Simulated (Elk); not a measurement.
## YRh: Kohn–Sham core eigenvalues

```
Y Rh
1.0
     3.41785    0.00000    0.00000
     0.00000    3.41785    0.00000
     0.00000    0.00000    3.41785
Y Rh
1 1
Direct
  0.50000 0.50000 0.50000
  0.00000 0.00000 0.00000
```

Atom numbers follow the list: Y1, Rh2.

Structure from Materials Project entry mp-191 (possibly hypothetical), not relaxed further.

Theory: DFT, PBE, all-electron APW+lo, Dirac cores, scalar-relativistic bands in Elk 11.2.3 with local patches.

Sampling and basis: a Γ-centred 8×8×8 k mesh, Fermi–Dirac smearing of 0.0816 eV, R·Kmax = 8 on the mean sphere radius, lmax = 10, no spin polarisation; no run of a second program bears this one out, and levels, gaps and moments can depend on Elk's basis and start.

Levels are Kohn–Sham eigenvalues in eV below the Fermi level. Cores are solved by the Dirac equation on point nuclei, without Breit or QED terms; the bands are scalar-relativistic. These are initial-state values: measured binding energies are usually larger (except deep s levels of the heaviest atoms), while splittings and shifts carry over better.

Rh2 (sphere radius 2.58 bohr, 44.05 e inside): 1s 23022.6, 2s 3333.5, 2p1/2 3086.0, 2p3/2 2941.4, 3s 592.20, 3p1/2 495.35, 3p3/2 470.47, 3d3/2 299.08, 3d5/2 294.17

Task: List the core levels of Y1.

Result: 1s 16854.3, 2s 2304.1, 2p1/2 2102.6, 2p3/2 2025.9, 3s 362.69, 3p1/2 288.61, 3p3/2 276.62, 3d3/2 146.31, 3d5/2 144.16.

Task: What are the spin–orbit splittings of the core shells of Rh2?

Result: 2p 144.6 eV, 3p 24.9 eV, 3d 4.9 eV.

Shifts from these values (positive: deeper below the Fermi level) under changes of the run:

```csv
change,Y1 1s (eV),Y1 3d5/2 (eV),Rh2 1s (eV),Rh2 3d5/2 (eV)
volume scaled by 0.98,-0.07,-0.07,+0.03,+0.04
volume scaled by 1.04,+0.14,+0.13,-0.06,-0.07
volume scaled by 0.96,-0.14,-0.13,+0.07,+0.08
volume scaled by 1.02,+0.07,+0.07,-0.03,-0.04
```

Timing: 5 timed runs behind this (inputs of 2 atoms) needed 20 to 44 s of wall time each (median 24 s), on one thread of Arm Neoverse V1 (where recorded). Launch command of the longest: `OMP_NUM_THREADS=1 elk`. Some hosts were shared with other jobs.
